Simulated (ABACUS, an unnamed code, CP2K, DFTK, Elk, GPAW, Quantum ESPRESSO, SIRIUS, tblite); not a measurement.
**Ir: bulk modulus by level of theory**

```
CELL_PARAMETERS angstrom
0.00000 1.91560 1.91560
1.91560 0.00000 1.91560
1.91560 1.91560 0.00000
ATOMIC_POSITIONS crystal
Ir 0.00000 0.00000 0.00000
```

| rung | level | program and potentials | cutoff (eV) | k mesh | smearing | core time | chip | bulk modulus (GPa) | miss | notes |
| --- | --- | --- | --- | --- | --- | --- | --- | --- | --- | --- |
| GGA | PBE | unnamed code, unnamed-code PAW (earlier soft set) | 420 | 12 × 12 × 12 | fermi-dirac 0.05 | 4.8 s | Intel Xeon | 349.4 | +3.1 % | - |
| GGA | OLYP | ABACUS, PseudoDojo NC SR 0.4.1 PBE standard, plane waves | 925 | 10 × 10 × 10 | fermi-dirac 0.05 | - | Intel Xeon Platinum 8259CL Skylake/Cascade Lake | 360.8 | +6.4 % | potentials made for PBE; fit through 4 volumes |
| LDA | LDA | Quantum ESPRESSO, PseudoDojo 0.4.1 SR LDA standard | 762 | 12 × 12 × 12 | fermi-dirac 0.05 | - | Intel Xeon Platinum 8488C Sapphire Rapids | 408.1 | +20.4 % | - |
| GGA | PBE | ABACUS, GBRV ultrasoft 1.5 PBE, plane waves | 544 | 10 × 10 × 10 | fermi-dirac 0.05 | - | Intel Xeon Platinum 8488C Sapphire Rapids | 346.4 | +2.2 % | fit through 4 volumes |
| non-local van der Waals functional | C09-vdW | GPAW, GPAW PAW data sets (gpaw-data 1.2.1) | 600 | 12 × 12 × 12 | fermi-dirac 0.05 | - | Arm Neoverse V1 | 362.1 | +6.8 % | potentials made for PBE |
| tight binding or semi-empirical | GFN1-xTB | tblite, the method's own minimal valence basis | - | 1 × 1 × 1 | fermi-dirac 0.05 | - | Intel Xeon Platinum 8259CL Skylake/Cascade Lake | 231.7 | -31.7 % | coarse mesh; Γ point of a 4 × 4 × 4 supercell |
| LDA | LDA | GPAW, PAW data sets generated for this functional | 600 | 12 × 12 × 12 | fermi-dirac 0.05 | - | Arm Neoverse V1 | (a) | ? | - |
| GGA + dispersion | PBEsol+D3(zero damping) | GPAW, PAW data sets generated for this functional | 600 | 12 × 12 × 12 | fermi-dirac 0.05 | - | Arm Neoverse V1 | 409.1 | +20.7 % | - |
| GGA + dispersion | PBEsol+D4 | GPAW, PAW data sets generated for this functional | 600 | 12 × 12 × 12 | fermi-dirac 0.05 | - | Arm Neoverse V1 | 406.0 | +19.8 % | - |
| GGA + dispersion | PBE+D3(BJ) | Quantum ESPRESSO, PseudoDojo 0.4.1 SR PBE standard | 925 | 12 × 12 × 12 | fermi-dirac 0.05 | - | Intel Xeon Platinum 8488C Sapphire Rapids | 371.0 | +9.4 % | - |
| GGA | PBEsol | Elk, all-electron APW+lo, large basis | - | 12 × 12 × 12 | fermi-dirac 0.05 | - | AMD EPYC 9R45 Zen 5 | 387.1 | +14.2 % | - |
| GGA + dispersion | PBE+D3(BJ) | SIRIUS, all-electron FP-LAPW, apw+lo standard | - | 12 × 12 × 12 | fermi-dirac 0.05 | - | Intel Xeon 6975P-C Granite Rapids | 374.0 | +10.3 % | - |
| GGA | PBE | SIRIUS, all-electron FP-LAPW, apw+lo standard | - | 12 × 12 × 12 | fermi-dirac 0.05 | - | Intel Xeon 6975P-C Granite Rapids | (b) | ? | - |
| GGA | PBEsol | DFTK, SG15 1.2 (PBE) | 952 | 9 × 9 × 9 | fermi-dirac 0.05 | - | Intel Xeon Platinum 8488C Sapphire Rapids | (c) | ? | potentials made for PBE |
| non-local van der Waals functional | rev-vdW-DF2 | Quantum ESPRESSO, PseudoDojo 0.4.1 SR PBE standard | 925 | 12 × 12 × 12 | fermi-dirac 0.05 | - | Arm Neoverse V1 | 362.1 | +6.8 % | potentials made for PBE |
| GGA | PBEsol | CP2K, POTENTIAL_UZH Ir GTH-PBE-q17; TZVP-MOLOPT-PBE-GTH basis | - | 12 × 12 × 12 | fermi-dirac 0.01 | - | Arm Neoverse V2 | 394.7 | +16.4 % | atomic basis; potentials made for PBE |
| GGA | PBE | CP2K, POTENTIAL_UZH Ir GTH-PBE-q17; TZVP-MOLOPT-PBE-GTH basis | - | 12 × 12 × 12 | fermi-dirac 0.05 | - | Arm Neoverse V2 | 354.3 | +4.5 % | atomic basis |

Times are single runs on shared hosts, so they are rough; meshes, cutoffs and the tasks' sizes weigh on the time. Task: equation of state. All rows: no spin polarisation. Smearing widths are in eV. The cell comes from a database and isn't always the measured one. For a metal such meshes aren't converged. Meshes differ between rows, which moves values too. Meshes are those of the run's cell of 1 atom unless a note names another. Misses use the values as printed. Runs on faulty files, with rough fits or with known faults for this quantity aren't shown. No row holds spin-orbit coupling.

Measured: 339 GPa (pmc:6586894, doi:10.1038/s41598-019-45401-x). The runs are for a static lattice.

**Question.** Estimate the values left out from the other rows.

**Answer.** (a) 405.7 GPa, miss +19.7 %; (b) 347.8 GPa, miss +2.6 %; (c) 389.9 GPa, miss +15.0 %.

Quantum ESPRESSO was version 7.5.
